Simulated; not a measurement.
Wanted: the native input for a run.

- Task: single point
- Functional: PBE
- Potentials or basis: built-in PAW
- Cutoff: 350 eV
- Density cutoff: 1400 eV
- k mesh: 6 × 6 × 5
- Occupations: fermi-dirac, width 0.05 eV
- Spin: no spin polarisation

Crystal: SiO2.

```
Si O
1.0
     4.91656    0.00000    0.00000
    -2.45828    4.25786    0.00000
     0.00000    0.00000    5.43163
Si O
3 6
Direct
  0.46880 0.00000 0.66667
  0.53120 0.53120 0.00000
  0.00000 0.46880 0.33333
  0.73144 0.14454 0.45218
  0.85546 0.58690 0.11885
  0.41310 0.26856 0.78551
  0.26856 0.41310 0.21449
  0.58690 0.85546 0.88115
  0.14454 0.73144 0.54782
```

The cell comes from a database or a generator and needn't be the stable form of this composition.

One way to write it, as run:

input.yaml

```yaml
crystal:
  lattice:
    - [4.9165578074, 0.0, 0.0]
    - [-2.4582789037, 4.2578639604, 0.0]
    - [0.0, 0.0, 5.4316252501]
  atoms:
    - { symbol: Si, position: [0.46879823, 0.0, 0.6666666667] }
    - { symbol: Si, position: [0.53120177, 0.53120177, 0.0] }
    - { symbol: Si, position: [0.0, 0.46879823, 0.3333333333] }
    - { symbol: O, position: [0.73143979, 0.14453836, 0.4521804] }
    - { symbol: O, position: [0.85546164, 0.58690143, 0.1188470667] }
    - { symbol: O, position: [0.41309857, 0.26856021, 0.7855137333] }
    - { symbol: O, position: [0.26856021, 0.41309857, 0.2144862667] }
    - { symbol: O, position: [0.58690143, 0.85546164, 0.8811529333] }
    - { symbol: O, position: [0.14453836, 0.73143979, 0.5478196] }
hamiltonian:
  xc: pbe
  pseudopotentials: { kind: paw }
kpoints:
  mp_grid: { grid: [6, 6, 5] }
scf:
  occupations: { method: fermi_dirac, width: 0.05 }
basis:
  ecutwfc: "350 eV"
output:
  forces: true
  stress: true
  eigenvalues: true
```

Potentials or basis: built-in PAW.

The run is started by

```console
$ dft run input.yaml --threads 4 --pin off --max-ram 11264MiB --backend cpu --events-out ev --progress --plain --runs-dir out
```

It gave:

The pressure is 5.5 GPa, the largest force is 0.280 eV/Å and the band gap on the k mesh is 5.93 eV, indirect (least direct gap 6.23 eV).

Caveat: odd divisions of the mesh miss points on the zone boundary, where band edges often lie, so the gap on the mesh can be too wide; the pressure holds a Pulay correction of +6.5 GPa for the finite cutoff; the cutoff lies under the one recommended for these potentials.

Run time: 2.3 s on 4 threads of Arm Neoverse V1, on a shared host, peak memory 0.35 GiB.
